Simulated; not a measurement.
Write the native input for the program that does the following.

| Quantity | Value |
| --- | --- |
| Task | relaxation of cell and atoms |
| Functional | revPBE |
| Potentials or basis | built-in PAW |
| Cutoff | 420 eV (not typed: the program's choice for these potentials) |
| k mesh | 7 × 7 × 7 |
| Occupations | fermi-dirac, width 0.05 eV |
| Spin | no spin polarisation |

The system is Ag2S.

```xyz
3
Lattice="0.0000 3.1240 3.1240 3.1240 0.0000 3.1240 3.1240 3.1240 0.0000" Properties=species:S:1:pos:R:3 pbc="T T T"
Ag    1.5620    1.5620    1.5620
Ag    4.6860    4.6860    4.6860
S     0.0000    0.0000    0.0000
```

The cell is a database's computed one.

These files were run (other wordings do the same):

input.yaml

```yaml
crystal:
  lattice:
    - [0.0, 3.123988, 3.123988]
    - [3.123988, 0.0, 3.123988]
    - [3.123988, 3.123988, 0.0]
  atoms:
    - { symbol: Ag, position: [0.25, 0.25, 0.25] }
    - { symbol: Ag, position: [0.75, 0.75, 0.75] }
    - { symbol: S, position: [0.0, 0.0, 0.0] }
hamiltonian:
  xc: revpbe
  pseudopotentials: { kind: paw }
kpoints:
  mp_grid: { grid: [7, 7, 7] }
scf:
  occupations: { method: fermi_dirac, width: 0.05 }
output:
  forces: true
  stress: true
  write_density: true
  write_potential: true
  elf: true
  volumetric_format: npy
relax:
  f_tol: 0.01
  max_steps: 40
  cell: { stress_tol: 0.05 }
```

Potentials or basis: built-in PAW.

The run is started by

```console
$ dft run input.yaml --threads 2 --pin off --max-ram 5632MiB --backend cpu --events-out ev --progress --plain --runs-dir out
```

Results of the run:

The relaxed volume is 20.96 Å³/atom. The relaxed cell is a = 4.464 Å, b = 4.464 Å, c = 4.464 Å, α = 60.00°, β = 60.00°, γ = 60.00°, the space group after relaxing (to 0.05 Å) is Fm-3m (No. 225) and the energy gained by relaxing is 3.5 meV/atom. The ionic steps are 4. The pressure after relaxing is 0.0 GPa and the band gap on the k mesh is none (metal or under the smearing width).

Caveat: the plane-wave basis is chosen anew once the cell has moved, so the energies of steps on either side of that aren't comparable; the PAW data sets come from PBE, with cores solved anew for the run's functional, which leaves a small shift of forces and pressure.

Run time: 1.2 s on 2 threads of AMD EPYC 9R45 96-Core Processor (Zen 5) (shared host), peak memory 0.48 GiB.
